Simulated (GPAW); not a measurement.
# ZnS (F-43m) in GPAW: settings compared

The runs below take ZnS through electron localisation function, single point, relaxation of cell and atoms, with AM05, LDA, PBEsol.

Everything below comes from runs of GPAW 26.7.0. Logs are shortened: lines on timing, memory, paths and dates and some standing lists are left out, and cuts for length are marked. The log counts tension as positive stress, the text compression.

**The experiment to reproduce.**

From “Electronic, vibrational, and thermodynamic properties of ZnS (zincblende and rocksalt structure)”, 2009, arxiv:0911.5022, for a bulk crystal of ZnS at 19 K: band gap 3.85 eV (direct).

The runs below are set against these values where they give the same quantity.

**1. The crystal as given**

The structure is cubic, space group F-43m (No. 216). Conventional cell: a = 5.404 Å, b = 5.404 Å, c = 5.404 Å, α = 90.00°, β = 90.00°, γ = 90.00°. Zn (site symmetry -43m) has 4 S at 2.34 Å as nearest neighbours. S (site symmetry -43m) has 4 Zn at 2.34 Å as nearest neighbours.

**2. Electron localisation function, AM05**

run.py reads:

```python
from ase.dft.bandgap import bandgap
from ase.io import read, write
from ase.units import Bohr, GPa
from gpaw import GPAW, PW, setup_paths
from gpaw.elf import elf_from_dft_calculation

setup_paths.insert(0, '.')

atoms = read('ZnS.cif')

calc = GPAW(mode=PW(510),
            xc='AM05',
            kpts={'size': (6, 6, 6), 'gamma': True},
            occupations={'name': 'fermi-dirac', 'width': 0.01},
            nbands=18,
            convergence={'density': 1e-05, 'energy': 1e-05},
            maxiter=150,
            txt='gpaw.txt')
atoms.calc = calc
energy = atoms.get_potential_energy()
forces = atoms.get_forces()
stress = atoms.get_stress()
calc.write('gs.gpw')
write('result.traj', atoms)
print(f'Energy: {energy:.6f} eV')
print('Forces (eV/A):')
print(forces.round(4))
print('Stress (GPa):', (stress / GPa).round(3))
print('Fermi level:', round(calc.get_fermi_level(), 4), 'eV')
print(f'Gap: {bandgap(calc)[0]:.4f} eV, direct: {bandgap(calc, direct=True)[0]:.4f} eV')

# fields on the real-space grid
write('density.cube', atoms, data=calc.get_pseudo_density() * Bohr**3)
write('potential.cube', atoms, data=calc.get_electrostatic_potential())
write('elf.cube', atoms, data=elf_from_dft_calculation(calc).data)
```

ZnS.cif reads:

```cif
data_ZnS
_cell_length_a 3.82120505
_cell_length_b 3.82120505
_cell_length_c 3.82120505
_cell_angle_alpha 60.00000000
_cell_angle_beta 60.00000000
_cell_angle_gamma 60.00000000
_space_group_name_H-M_alt 'P1'
_space_group_name_Hall 'P 1'
_space_group_IT_number 1
loop_
_space_group_symop_operation_xyz
'x,y,z'
loop_
_atom_site_label
_atom_site_type_symbol
_atom_site_symmetry_multiplicity
_atom_site_Wyckoff_symbol
_atom_site_fract_x
_atom_site_fract_y
_atom_site_fract_z
_atom_site_occupancy
Zn1 Zn 1 a 0.7500000000 0.7500000000 0.7500000000 1
S1 S 1 a 0.0000000000 0.0000000000 0.0000000000 1
```

Potentials or basis: PAW data sets generated in the run's folder for this functional, pw.

Launch:

```console
$ gpaw-setup -f AM05 S Zn
$ OMP_NUM_THREADS=1 python run.py
```

gpaw.txt:

```text
__  _  _
 | _ |_)|_||  |
 |__||  | ||/\| - 26.7.0

Input parameters:
  mode=PW(ecut=510.0),
  convergence={'density': 1e-05, 'energy': 1e-05},
  kpts=MonkhorstPack(size=(6, 6, 6), gamma=True),
  maxiter=150,
  nbands=18,
  occupations=Occupations(name='fermi-dirac', width=0.01),
  xc=XC(name='AM05')

Diagonalizing LCAO Hamiltonian
Converting LCAO to pw mode

                       Zn

       S

Atoms  # Å, Bohr magnetons
|   | symbol |        x |        y |        z |    initial magnetic moments |
|---|--------|----------|----------|----------|-----------------------------|
| 0 |     Zn | 5.731808 | 3.309261 | 2.340001 | ( 0.0000,  0.0000,  0.0000) |
| 1 |      S | 0.000000 | 0.000000 | 0.000000 | ( 0.0000,  0.0000,  0.0000) |

Unit cell  # Å
| periodic |        x |        y |        z |  lengths |    angles |
|----------|----------|----------|----------|----------|-----------|
|      yes | 3.821205 | 0.000000 | 0.000000 | 3.821205 | 60.000000 |
|      yes | 1.910603 | 3.309261 | 0.000000 | 3.821205 | 60.000000 |
|      yes | 1.910603 | 1.103087 | 3.120001 | 3.821205 | 60.000000 |

Number of symmetries: 24
Symmetry operations  # r_c * U_cc + t_c -> r_c
|    | kind |            matrix            |
|----|------|------------------------------|
|  0 |  E   |  1, 0, 0,  0, 1, 0,  0, 0, 1 |
|  1 |  σ   |  1, 0, 0,  0, 0, 1,  0, 1, 0 |
|  2 |  σ   |  1, 0,-1,  0, 1,-1,  0, 0,-1 |
|  3 |  C3  |  1, 0,-1,  0, 0,-1,  0, 1,-1 |
|  4 |  C3  |  1,-1, 0,  0,-1, 1,  0,-1, 0 |
|  5 |  σ   |  1,-1, 0,  0,-1, 0,  0,-1, 1 |
|  6 |  σ   |  0, 1, 0,  1, 0, 0,  0, 0, 1 |
|  7 |  C3  |  0, 1, 0,  0, 0, 1,  1, 0, 0 |
|  8 |  C2  |  0, 1,-1,  1, 0,-1,  0, 0,-1 |
|  9 |  S4  |  0, 1,-1,  0, 0,-1,  1, 0,-1 |
| 10 |  C3  |  0, 0, 1,  1, 0, 0,  0, 1, 0 |
| 11 |  σ   |  0, 0, 1,  0, 1, 0,  1, 0, 0 |
| 12 |  S4  |  0, 0,-1,  1, 0,-1,  0, 1,-1 |
| 13 |  C3  |  0, 0,-1,  0, 1,-1,  1, 0,-1 |
| 14 |  S4  |  0,-1, 1,  1,-1, 0,  0,-1, 0 |
| 15 |  C2  |  0,-1, 1,  0,-1, 0,  1,-1, 0 |
| 16 |  C3  |  0,-1, 0,  1,-1, 0,  0,-1, 1 |
| 17 |  S4  |  0,-1, 0,  0,-1, 1,  1,-1, 0 |
| 18 |  S4  | -1, 1, 0, -1, 0, 1, -1, 0, 0 |
| 19 |  C3  | -1, 1, 0, -1, 0, 0, -1, 0, 1 |
| 20 |  C3  | -1, 0, 1, -1, 1, 0, -1, 0, 0 |
| 21 |  S4  | -1, 0, 1, -1, 0, 0, -1, 1, 0 |
| 22 |  σ   | -1, 0, 0, -1, 1, 0, -1, 0, 1 |
| 23 |  C2  | -1, 0, 0, -1, 0, 1, -1, 1, 0 |

BZ-sampling:
  Number of BZ points: 216
  Number of IBZ points: 16

  Monkhorst-Pack size: [6, 6, 6]
  Monkhorst-Pack shift: [0.08333333333333333, 0.08333333333333333, 0.08333333333333333]

K-points  # in reciprocal-cell coordinates
|     |                                coordinates |     weight |
|-----|--------------------------------------------|------------|
|   0 | (  0.00000000,   0.00000000,   0.00000000) | 0.00462963 |
|   1 | (  0.16666667,   0.16666667,   0.00000000) | 0.02777778 |
|   2 | (  0.16666667,   0.16666667,   0.16666667) | 0.03703704 |
|   3 | (  0.33333333,   0.16666667,   0.16666667) | 0.05555556 |
|   4 | (  0.33333333,   0.33333333,  -0.33333333) | 0.05555556 |
|   5 | (  0.33333333,   0.33333333,   0.00000000) | 0.02777778 |
|   6 | (  0.33333333,   0.33333333,   0.16666667) | 0.11111111 |
|   7 | (  0.33333333,   0.33333333,   0.33333333) | 0.03703704 |
|   8 | (  0.50000000,   0.33333333,  -0.33333333) | 0.11111111 |
|   9 | (  0.50000000,   0.33333333,  -0.16666667) | 0.05555556 |
| ... |                                            |            |
|  15 | (  0.50000000,   0.50000000,   0.50000000) | 0.01851852 |

Plane wave coefficients: 1056
Cutoff: 510.0 eV

Spin-components: 1 (collinear spins)
Bands:           18
Projectors:      11
Spin-degeneracy: 2
Datatype:        complex128

Parallelization:
  kpt:    1
  domain: 1
  band:   1

Density:
  Valence electrons: 18.0
  Components: 1
  Grid points: [20 20 20]
  Charge: 0.0  # |e|

Potential:
  Grid points: [20 20 20]

species:
  Zn:
    name:    Zinc
    Z:       30.0
    valence: 12
    core:    18
    charge:  0.0  # [|e|]
    compensation charges:
      type: gauss
      rc: 0.37  # [Å]
      lmax: 2
    cutoffs:
      filter: 2.14  # [Å]
      core: 2.28  # [Å]
    projectors
    | kind |    occ | energy [eV] | rcut [Å] |
    |------|--------|-------------|----------|
    |   4s |  2.000 |      -5.940 |    1.286 |
    |   4p |  0.000 |      -1.050 |    1.270 |
    |   3d | 10.000 |     -10.184 |    1.180 |
    |    s |        |      21.272 |    1.286 |
    |    p |        |      26.161 |    1.270 |
    |    d |        |      17.028 |    1.180 |

    Using partial waves for Zn as LCAO basis

  S:
    name:    Sulfur
    Z:       16.0
    valence: 6
    core:    10
    charge:  0.0  # [|e|]
    compensation charges:
      type: gauss
      rc: 0.24  # [Å]
      lmax: 2
    cutoffs:
      filter: 1.77  # [Å]
      core: 1.66  # [Å]
    projectors
    | kind |    occ | energy [eV] | rcut [Å] |
    |------|--------|-------------|----------|
    |   3s |  2.000 |     -17.141 |    0.974 |
    |   3p |  4.000 |      -6.951 |    0.979 |
    |    s |        |      10.071 |    0.974 |
    |    p |        |      20.260 |    0.979 |
    |    d |        |       0.000 |    0.900 |

    Using partial waves for S as LCAO basis

Reference energy: -59620.224174  # eV

eigensolver:
  PPCG
  Converge bands: occupied
  niter=2

density mixing:
  MSR1-Mixer
  Pratt-step length: 0.05
  Maximum mixing coefficient: 0.75
  Old densities: 10
  SVD Regularization: 0.005
  Good broyden scale: 1.0
  Trust region scale: 1.0
  Backstep threshold: 4.0
  History deletion threshold: 6.0
  Fourier metric: weight=20.0, sigma=0.015

occupation numbers:
  Fermi-Dirac:
    width: 0.0100  # eV

poisson solver:
  ecut: 4080.0  # eV

xc functional:
  name: AM05 with 2 nearest neighbor stencil

convergence criteria:
- Maximum integral of absolute [dens]ity change: 1e-05 electrons / valence electron
- Maximum [total energy] change in last 3 cyles: 1e-05 eV / valence electron
- Maximum integral of absolute [eigenst]ate change: 4e-08 eV^2 / valence electron
maximum number of iterations: 150

SCF iterations
|iter     | |      energy | eigst |  dens |
|---------|-|-------------|-------|-------|
|iter:   1| |   -7.535991 | -0.14 |       |
|iter:   2| |   -7.453081 | -1.82 | -1.20 |
|iter:   3| |   -7.179057 | -1.55 | -1.24 |
|iter:   4| |   -7.178200 | -2.72 | -1.79 |
|iter:   5| |   -7.179439 | -3.84 | -2.25 |
|iter:   6| |   -7.179443 | -4.59 | -3.08 |
|iter:   7| |   -7.179471c| -5.40 | -3.51 |
|iter:   8| |   -7.179477c| -5.78 | -3.92 |
|iter:   9| |   -7.179477c| -8.37c| -4.91 |
|iter:  10| |   -7.179477c| -7.48c| -5.33c|

Converged in 10 steps
Energy contributions relative to reference atoms: (reference = -59620.224174)

Energy contributions:
  Kinetic:           9.050224
  Coulomb:          -7.619365
  Zero:              0.021056
  External:          0.000000
  Xc:               -8.631392
  Entropy:          -0.000000
  Spinorbit:         0.000000
  ----------------------------
  Free energy:      -7.179477
  Extrapolated:     -7.179477

dipole moment: (-20.597165, -11.891779, -8.408758)  # |e|*Ang

Fermi level: 4.468
Eigenvalues  # (at kpt = [0.000, 0.000, 0.000])
| band index |      eig [eV] | occ [0-2] |
|------------|---------------|-----------|
|          0 |        -9.397 |     2.000 |
|          1 |        -2.673 |     2.000 |
|          2 |        -2.673 |     2.000 |
|          3 |        -2.673 |     2.000 |
|          4 |        -2.189 |     2.000 |
|          5 |        -2.189 |     2.000 |
[... 10 lines left out ...]
|         16 |        18.207 |     0.000 |
|         17 |        18.207 |     0.000 |

Gap: 2.092 eV
Transition (v -> c):
  (s=0, k=0, n=8, [0.00, 0.00, 0.00]) -> (s=0, k=0, n=9, [0.00, 0.00, 0.00])
No difference between direct/indirect transitions

Forces  # eV/Ang
|       x |       y |        z |
|---------|---------|----------|
| 0.00000 | 0.00000 |  0.00000 |  # Zn   0
| 0.00000 | 0.00000 | -0.00000 |  # S    1

Stress tensor  # eV/Ang^3
|        x |         y |         z |
|----------|-----------|-----------|
| 0.008647 | -0.000000 |  0.000000 |
| 0.000000 |  0.008647 | -0.000000 |
| 0.000000 | -0.000000 |  0.008647 |

# Writing to gs.gpw (mode='')
```

Wall time 8.2 s (1 thread of AMD EPYC 7B13 (Zen 3), shared host); peak memory 0.14 GiB.

Results:

* Free energy: -7.1795 eV
* Pressure: -1.4 GPa
* Band gap on the k mesh: 2.09 eV, direct

Caveat: the cutoff is short for stress and forces, so pressures can be off by a GPa or more.

**3. Single point, LDA**

run.py reads:

```python
from ase import Atoms
from ase.dft.bandgap import bandgap
from ase.io import write
from ase.units import GPa
from gpaw import GPAW, PW

atoms = Atoms(['Zn', 'S'],
              cell=[[0.0, 2.702, 2.702],
                    [2.702, 0.0, 2.702],
                    [2.702, 2.702, 0.0]],
              scaled_positions=[[0.75, 0.75, 0.75],
                                [0.0, 0.0, 0.0]],
              pbc=True)

calc = GPAW(mode=PW(450),
            xc='LDA',
            kpts={'size': (7, 7, 7), 'gamma': True},
            occupations={'name': 'fermi-dirac', 'width': 0.05},
            nbands=18,
            maxiter=120,
            txt='gpaw.txt')
atoms.calc = calc
energy = atoms.get_potential_energy()
forces = atoms.get_forces()
stress = atoms.get_stress()
calc.write('gs.gpw')
write('result.traj', atoms)
print(f'Energy: {energy:.6f} eV')
print('Forces (eV/A):')
print(forces.round(4))
print('Stress (GPa):', (stress / GPa).round(3))
print('Fermi level:', round(calc.get_fermi_level(), 4), 'eV')
print(f'Gap: {bandgap(calc)[0]:.4f} eV, direct: {bandgap(calc, direct=True)[0]:.4f} eV')
```

Potentials or basis: the program's PAW data sets (release 1.2.1) made for this functional, pw.

Launch:

```console
$ OMP_NUM_THREADS=1 python run.py
```

Wall time 5.1 s (1 thread of Arm Neoverse V2, shared host); peak memory 0.13 GiB.

It converged, with:

* Free energy: -8.2543 eV
* Pressure: -5.4 GPa
* Band gap on the k mesh: 1.86 eV, direct

Levels at points of the mesh, in eV from the valence-band top:
```
           k point  band 6  band 7  band 8  band 9  band 10  band 11  band 12  band 13
(0.00, 0.00, 0.00)   -5.97    0.00    0.00    0.00     1.86     6.22     6.22     6.22
```

Caveat: the cutoff is short for stress and forces, so pressures can be off by a GPa or more.

**4. Relaxation of cell and atoms, PBEsol**

run.py reads:

```python
from ase import Atoms
from ase.filters import FrechetCellFilter
from ase.io import write
from ase.optimize import BFGS
from gpaw import GPAW, PW, setup_paths

setup_paths.insert(0, '.')

atoms = Atoms(['Zn', 'S'],
              cell=[[0.0, 2.702, 2.702],
                    [2.702, 0.0, 2.702],
                    [2.702, 2.702, 0.0]],
              scaled_positions=[[0.75, 0.75, 0.75],
                                [0.0, 0.0, 0.0]],
              pbc=True)

calc = GPAW(mode=PW(600),
            xc='PBEsol',
            kpts={'size': (9, 9, 9), 'gamma': True},
            occupations={'name': 'fermi-dirac', 'width': 0.05},
            nbands=18,
            convergence={'density': 1e-05, 'forces': 0.0001},
            maxiter=150,
            txt='gpaw.txt')
atoms.calc = calc
opt = BFGS(FrechetCellFilter(atoms), trajectory='relax.traj', logfile='-')
done = opt.run(fmax=0.02, steps=60)
calc.write('gs.gpw')
write('result.traj', atoms)
print('Converged:', done)
print('Cell:', atoms.cell.cellpar().round(4))
print('Volume:', round(atoms.get_volume(), 4))
print(atoms.get_scaled_positions().round(5))
```

Potentials or basis: PAW data sets generated in the run's folder for this functional, pw.

Launch:

```console
$ gpaw-setup -f PBEsol S Zn
$ OMP_NUM_THREADS=1 python run.py
```

gpaw.txt:

```text
__  _  _
 | _ |_)|_||  |
 |__||  | ||/\| - 26.7.0

Input parameters:
  mode=PW(ecut=600.0),
  convergence={'density': 1e-05, 'forces': 0.0001},
  kpts=MonkhorstPack(size=(9, 9, 9), gamma=True),
  maxiter=150,
  nbands=18,
  occupations=Occupations(name='fermi-dirac', width=0.05),
  xc=XC(name='PBEsol')

Diagonalizing LCAO Hamiltonian
Converting LCAO to pw mode

                    Zn

       S

Atoms  # Å, Bohr magnetons
|   | symbol |        x |        y |        z |    initial magnetic moments |
|---|--------|----------|----------|----------|-----------------------------|
| 0 |     Zn | 4.053000 | 4.053000 | 4.053000 | ( 0.0000,  0.0000,  0.0000) |
| 1 |      S | 0.000000 | 0.000000 | 0.000000 | ( 0.0000,  0.0000,  0.0000) |

Unit cell  # Å
| periodic |        x |        y |        z |  lengths |    angles |
[... 517 lines left out ...]
|  3 |  C3  |  1, 0,-1,  0, 0,-1,  0, 1,-1 |
|  4 |  C3  |  1,-1, 0,  0,-1, 1,  0,-1, 0 |
|  5 |  σ   |  1,-1, 0,  0,-1, 0,  0,-1, 1 |
|  6 |  σ   |  0, 1, 0,  1, 0, 0,  0, 0, 1 |
|  7 |  C3  |  0, 1, 0,  0, 0, 1,  1, 0, 0 |
|  8 |  C2  |  0, 1,-1,  1, 0,-1,  0, 0,-1 |
[... 149 lines left out ...]
SCF iterations
|iter     | |      energy | eigst |  dens |force |
|---------|-|-------------|-------|-------|------|
|iter:   1| |   -7.677340 | -1.17 |       |      |
|iter:   2| |   -7.674427 | -3.27 | -1.92 |      |
|iter:   3| |   -7.661870 | -3.25 | -1.96 |      |
|iter:   4| |   -7.661576 | -4.30 | -2.75 |      |
|iter:   5| |   -7.661560c| -5.46 | -3.16 |      |
|iter:   6| |   -7.661559c| -5.76 | -3.66 |      |
|iter:   7| |   -7.661559c| -7.03 | -4.17 |      |
|iter:   8| |   -7.661560c| -7.48c| -4.90 |      |
|iter:   9| |   -7.661560c| -7.61c| -5.44c|      |
|iter:  10| |   -7.661560c| -8.66c| -6.48c|-15.94c|

Converged in 10 steps
Energy contributions relative to reference atoms: (reference = -59662.944940)
[... 38 lines left out ...]
Gap: 2.085 eV
Transition (v -> c):
  (s=0, k=0, n=8, [0.00, 0.00, 0.00]) -> (s=0, k=0, n=9, [0.00, 0.00, 0.00])
No difference between direct/indirect transitions

Stress tensor  # eV/Ang^3
|         x |         y |         z |
|-----------|-----------|-----------|
| -0.000352 | -0.000000 | -0.000000 |
| -0.000000 | -0.000352 |  0.000000 |
| -0.000000 |  0.000000 | -0.000352 |

Forces  # eV/Ang
|       x |        y |        z |
|---------|----------|----------|
| 0.00000 |  0.00000 |  0.00000 |  # Zn   0
| 0.00000 | -0.00000 | -0.00000 |  # S    1

# Writing to gs.gpw (mode='')
```

Wall time 68 s (1 thread of Intel Xeon Platinum 8375C at 2.90GHz (Ice Lake), shared host); peak memory 0.18 GiB.

Results:

* Free energy: -7.6616 eV
* Relaxed volume: 19.19 Å³/atom
* Relaxed cell: a = 3.787 Å, b = 3.787 Å, c = 3.787 Å, α = 60.00°, β = 60.00°, γ = 60.00°
* Space group after relaxing (to 0.05 Å): F-43m (No. 216)
* Energy gained by relaxing: 3.1 meV/atom
* Ionic steps: 3
* Pressure after relaxing: 0.1 GPa
* Band gap on the k mesh: 2.09 eV, direct

The path:
| step | energy change (eV) | largest force (eV/Å) | pressure (GPa) | volume (Å³) |
| --- | --- | --- | --- | --- |
| 1 | 0.0000 | 0.0000 | -1.99 | 39.45 |
| 2 | -0.0022 | 0.0000 | -1.62 | 39.25 |
| 3 | -0.0062 | 0.0000 | 0.06 | 38.39 |

Final structure:
```yaml
crystal:
  lattice:
    - [0.00000, 2.67748, 2.67748]
    - [2.67748, 0.00000, 2.67748]
    - [2.67748, 2.67748, 0.00000]
  atoms:
    - { symbol: Zn, position: [0.75000, 0.75000, 0.75000] }
    - { symbol: S, position: [0.00000, 0.00000, 0.00000] }
```

Caveat: the real-space grid changes only in steps as the cell moves.

**5. The runs side by side**

```tsv
task	level	potentials or basis	cell	k mesh	cutoff (eV)	smearing	maxiter	convergence	optimizer	fmax	max steps	gap on the mesh (eV)	pressure (GPa)
electron localisation function	AM05	PAW data sets generated in the run's folder for this functional, pw	as given	6 × 6 × 6	510	fermi-dirac 0.01 eV	150	-	-	-	-	2.09	-1.4
single point	LDA	the program's PAW data sets (release 1.2.1) made for this functional, pw	as given	7 × 7 × 7	450	fermi-dirac 0.05 eV	120	default	-	-	-	1.86	-5.4
relaxation of cell and atoms	PBEsol	PAW data sets generated in the run's folder for this functional, pw	relaxed	9 × 9 × 9	600	fermi-dirac 0.05 eV	150	density=1e-05 forces=0.0001	BFGS	0.02 eV/Å	60	2.09	0.1
```

Alike in all rows: no spin polarisation.

Caveats: the cutoff is short for stress and forces, so pressures can be off by a GPa or more (some runs); the real-space grid changes only in steps as the cell moves (some runs).

Total energies depend on the potentials used, so only differences within one code and one set of settings carry meaning.

**6. Comparison with measurements**

Step 2. A measured gap of ZnS is 3.85 eV (direct; 19 K; quoted in “Electronic, vibrational, and thermodynamic properties of ZnS (zincblende and rocksalt structure)”, 2009, arxiv:0911.5022); the calculated 2.09 eV misses it by -1.76 eV. The value is that of AM05, without temperature or zero-point motion. Semilocal functionals fall short of measured gaps as a rule.

Step 3. A measured gap of ZnS is 3.85 eV (direct; 19 K; quoted in “Electronic, vibrational, and thermodynamic properties of ZnS (zincblende and rocksalt structure)”, 2009, arxiv:0911.5022); the calculated 1.86 eV misses it by -1.99 eV. So large a miss can be the level of theory's own, or it may mean another phase, state or a wrong row. The value is that of LDA, without temperature or zero-point motion. Semilocal functionals fall short of measured gaps as a rule.
